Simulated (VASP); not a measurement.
A run of VASP 6.6.1 is set up as follows.

INCAR

```
SYSTEM = PbI3
  ALGO = Fast
  EDIFF = 1E-7
  ENCUT = 520
  GGA = PE
  ISIF = 2
  ISMEAR = 0
  LASPH = .True.
  LCHARG = .False.
  LREAL = .False.
  LWAVE = .False.
  NBANDS = 45
  NELM = 100
  PREC = Accurate
  SIGMA = 0.1
```

Contents of KPOINTS:

```
k-points
0
Gamma
  3 3 3
  0 0 0
```

Contents of POSCAR:

```
PbI3
1.0
    3.9090609401      2.2568973861      7.9879880919
   -3.9090609401      2.2568973861      7.9879880919
    0.0000000000     -4.5137947721      7.9879880919
Pb I
2 6
Direct
    0.9449688410      0.9449688410      0.9449688410
    0.0550311590      0.0550311590      0.0550311590
    0.2483512583      0.9112421233      0.5870885687
    0.9112421233      0.5870885687      0.2483512583
    0.5870885687      0.2483512583      0.9112421233
    0.7516487417      0.0887578767      0.4129114313
    0.0887578767      0.4129114313      0.7516487417
    0.4129114313      0.7516487417      0.0887578767
```

Potentials or basis: VASP PAW PBE potentials, release 64 (Pb_d, I).

Run with:

```sh
$ cat potpaw_PBE.64/Pb_d/POTCAR potpaw_PBE.64/I/POTCAR > POTCAR
$ mpirun -np 1 vasp_std > vasp.out
```

Question: Estimate the band gap on the k mesh.

Answer: 1.42 eV, indirect (least direct gap 1.49 eV).

Question: Predict the largest force.

Answer: 1.791 eV/Å.

Question: Estimate the pressure.

Answer: 3.8 GPa.

Forces on the atoms (eV/Å):
```
Pb   0.000  0.000 -1.791
Pb   0.000  0.000  1.791
I    0.620  1.029 -0.478
I    0.581 -1.052 -0.478
I   -1.201  0.022 -0.478
I   -0.620 -1.029  0.478
I   -0.581  1.052  0.478
I    1.201 -0.022  0.478
```

Caveat: spin-orbit coupling is left out, which as a rule narrows the gap of such compounds by several tenths of an eV; an odd mesh through Γ misses points on the zone boundary, where band edges often lie; forces of over 1 eV/Å show positions far from the minimum, so gaps and moduli don't describe the material at rest.

Timing: the PBE single point behind this (8 atoms in its input) took 5.6 min on one MPI rank of AMD EPYC 7R13 (Zen 3). The host was shared, so the time is rough.
